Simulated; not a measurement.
The system is PrNiC2.

```
Pr Ni C
1.0
     3.90939    0.00000    0.00000
     0.00000    2.25914    3.05483
     0.00000   -2.25914    3.05483
Pr Ni C
1 1 2
Cartesian
  0.0000 0.0000 0.0148
  1.9547 0.0000 3.7506
  1.9547 -0.6790 1.8594
  1.9547 0.6790 1.8594
```

The cell is a database's computed one.

Alike in all runs: program unnamed; functional PBEsol; potentials or basis built-in PAW; cutoff 420 eV (not typed: the program's choice for these potentials); k mesh 7 × 7 × 7; occupations fermi-dirac, width 0.05 eV.

The same cell was started in several ways:

```csv
start,free energy over the lowest (meV/atom),net moment (μB),site or absolute moments (μB),gap
no spin polarisation,130.3,-,-,none (metal or under the smearing width)
"collinear spin, ferromagnetic start of up to 2 μB",0.0,2.32,Pr +2.02; Ni +0.03; C -0.00,none (metal or under the smearing width)
"collinear spin, ferromagnetic start of up to 3.5 μB",0.0,2.32,Pr +2.02; Ni +0.03; C -0.00,none (metal or under the smearing width)
"collinear spin, antiferromagnetic start of up to 2 μB",0.0,2.32,Pr +2.02; Ni +0.03; C -0.00,none (metal or under the smearing width)
"collinear spin, ferrimagnetic start of up to 2 μB",0.0,2.32,Pr +2.02; Ni +0.03; C -0.00,none (metal or under the smearing width)
"collinear spin, random start of up to 1.53 μB",0.0,2.32,Pr +2.02; Ni +0.03; C -0.00,none (metal or under the smearing width)
```

Allowing spin polarisation gains 130 meV/atom. A still lower state may exist.

Caveats: without U or exact exchange the f levels are misplaced, which can close gaps and shift moments and volumes; the magnetic or orbital state may not be the lowest (some runs); spin-orbit coupling is left out, which moves the levels of the heavy elements (some runs).

Cost: 6 timed runs behind this (PBEsol single point; inputs of 4 atoms) took 12 to 47 s of wall time each (median 41 s), on one thread of Intel Xeon at 2.3 GHz. Launch command: `dft run input.yaml --threads 1 --pin off --max-ram 3584MiB --backend cpu --events-out ev --progress --plain --runs-dir out`. The hosts were shared, so the times are rough. The program was a development build.
